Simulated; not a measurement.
# ZrSc: strain energy, fitted

ZrSc, P-6m2, a = 3.267 Å, c = 5.146 Å. The structure is a Materials Project entry; whether it is the stable form wasn't checked. The program: PBE, PAW, 420 eV, Γ-centred 15×15×8 mesh on 2 atoms, Gaussian smearing 0.10 eV; no spin polarisation. Series: strain along c alone, the other axes held, atoms fixed by symmetry; x is the strain in per cent. y is the free energy over the unstrained cell, V0 = 23.792 Å³/atom.

| x (%) | y (meV/atom) |
| --- | --- |
| -3.0 | 8.75 |
| -2.0 | 3.85 |
| -1.0 | 0.97 |
| 0.0 | 0.00 |
| 1.0 | 0.84 |
| 2.0 | ? |
| 3.0 | 7.54 |

Fit y = c2 x² + c3 x³ to the other rows, turn c2 into a modulus, and predict the missing energy.

Least squares on the rows shown. y = 0.9061 x² − 0.02271 x³. In eV per unit strain² c2 is 9.061; this is C33 with relaxed ions (E = ½ C33 V0 ε²): 2 × 9.061 × 160.2 / (23.792) = 122 GPa. The unstrained cell keeps some stress along the strain, worth a slope of -0.05 meV/atom per %, which the form leaves out. At x = 2.0 the fit asked for gives 3.44 meV/atom. The run gave 3.38 meV/atom, so the fit is 0.06 meV/atom too high, within twice the rms miss on the fitted rows (0.03 meV/atom).

Run times: 7 of the runs behind this (PBE single point; inputs of 2 atoms) needed 7.8 to 9.7 s of wall time each (median 8.4 s), on one thread (processor not recorded). The program was a development build.
